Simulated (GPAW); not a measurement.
Runs of GPAW 26.7.0 on InTe. The structure is cubic, space group Fm-3m (No. 225). Conventional cell: a = 6.160 Å, b = 6.160 Å, c = 6.160 Å, α = 90.00°, β = 90.00°, γ = 90.00°. Around Te (site symmetry m-3m) lie 6 In at 3.08 Å. In (site symmetry m-3m) has 6 Te at 3.08 Å as nearest neighbours. 

| task | level | potentials or basis | spin | cell | k mesh | smearing | band path | band points | spin axis theta (degrees) | spin axis phi (degrees) | soc after scf | gap on the mesh (eV) | pressure (GPa) |
| --- | --- | --- | --- | --- | --- | --- | --- | --- | --- | --- | --- | --- | --- |
| band structure | PBEsol | PAW data sets generated in the run's folder for this functional, pw | SOC, no magnetisation | as given | 6 × 6 × 6 | fermi-dirac 0.05 eV | GXWKGLUWLK,UX | 60 | 90 | 0 | second variation | - | (a) |
| single point | PBE | GPAW PAW data sets (gpaw-data 1.2.1), pw | off | as given | 8 × 8 × 8 | gaussian 0.011 eV | - | - | - | - | - | none | 2.7 |
| relaxation of cell and atoms | PBE | GPAW PAW data sets (gpaw-data 1.2.1), pw | off | relaxed | 8 × 8 × 8 | fermi-dirac 0.05 eV | - | - | - | - | - | none | 0.0 |
| band structure | LDA | the program's PAW data sets (release 1.2.1) made for this functional, pw | off | as given | 8 × 8 × 8 | fermi-dirac 0.05 eV | GXWKGLUWLK,UX | 100 | - | - | - | - | -1.7 |
| band structure | RPBE | the program's PAW data sets (release 1.2.1) made for this functional, pw | off | as given | 8 × 8 × 8 | fermi-dirac 0.05 eV | GXWKGLUWLK,UX | 80 | - | - | - | - | 4.3 |

Alike in all rows: cutoff (eV) 600.

**Question.** Fill in the values left out.

**Answer.** (a) -0.4.

Caveats: spin-orbit coupling is left out, which moves the levels of the heavy elements (some runs); spin-orbit coupling was added after a scalar SCF, so levels and gaps hold it while energy, forces, pressure and moments don't (some runs); this program's spin-orbit splittings come out too wide for heavy elements (some runs); the real-space grid changes only in steps as the cell moves (some runs).

A k mesh can miss the band edges, and rows without SOC leave out spin-orbit coupling on In, Te.

A gap of «none» marks a metal or a gap under the smearing width.

Wall times with 2 atoms in the input: PBE single point, 11 s; PBEsol band structure, 42 s; RPBE band structure, 56 s; LDA band structure, 71 s; PBE cell relaxation, 72 s. They ran on one thread of Intel Xeon Platinum 8375C (Ice Lake). Each time covers all that its run computed. The hosts were shared with other jobs.
